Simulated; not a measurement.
**TaS2, one cell by several methods**

```
Ta S
1.0
     1.66881    0.96349    6.26513
    -1.66881    0.96349    6.26513
     0.00000   -1.92698    6.26513
Ta S
1 2
Cartesian
  0.0000 0.0000 3.1341
  0.0000 0.0000 10.9353
  0.0000 0.0000 7.8649
```

Atom numbers follow the list: Ta1, S2, S3.

The conventional cell has a = 3.338 Å, b = 3.338 Å, c = 18.795 Å, α = 90.00°, β = 90.00°, γ = 120.00°. Ta (atom 1) is surrounded by 6 S at 2.46 Å. S (atom 2) has 3 Ta at 2.46 Å as nearest neighbours. S (atom 3) has 3 Ta at 2.46 Å as nearest neighbours.

Structure from Materials Project entry mp-10014 (possibly hypothetical), not relaxed further. The listed cell was then made from it by scaling, straining or moving an atom.

Spin polarisation is left out, and whether a magnetic state lies lower isn't shown here.

No spin–orbit coupling, which matters for the heavy atoms here.

All numbers are computed: DFT, LDA, PAW with the program's default frozen-core files, scalar-relativistic; DFT, LDA, all-electron LAPW, scalar-relativistic.

For PAW: a Γ-centred 13×13×13 k mesh, Fermi–Dirac smearing of 0.03 eV, cutoff 420 eV, no spin polarisation; the PAW files were made with PBE, and the program remakes their frozen cores for this functional. LAPW targets a basis error of 1 meV/atom. The runs share mesh, smearing and spin set-up. Plane-wave (PAW) pressures include the program's estimate of the Pulay term.

Stress and pressure are positive in compression.

PAW results:

```csv
quantity,PAW
pressure (GPa),-4.19
stress xx (GPa),-5.37
stress zz (GPa),-1.83
"force on Ta1, z (eV/Å)",-0.011
"force on S2, z (eV/Å)",-0.011
"force on S3, z (eV/Å)",0.022
```

(1) What does full-potential LAPW give for the same quantities?

Answers

(1) 
| quantity | LAPW |
| --- | --- |
| pressure (GPa) | -4.18 |
| stress xx (GPa) | -5.35 |
| stress zz (GPa) | -1.84 |
| force on Ta1, z (eV/Å) | -0.011 |
| force on S2, z (eV/Å) | -0.012 |
| force on S3, z (eV/Å) | 0.023 |

Of two timed runs behind this (inputs of 3 atoms), the shorter took 24 s of wall time and the longer 4.7 min, on one thread of Arm Neoverse V2. Launch command: `dft run input.yaml --threads 1 --pin off --max-ram 6144MiB --backend cpu --events-out ev --progress --plain --runs-dir out`. The hosts were shared, so the times are rough. The program was a development build.
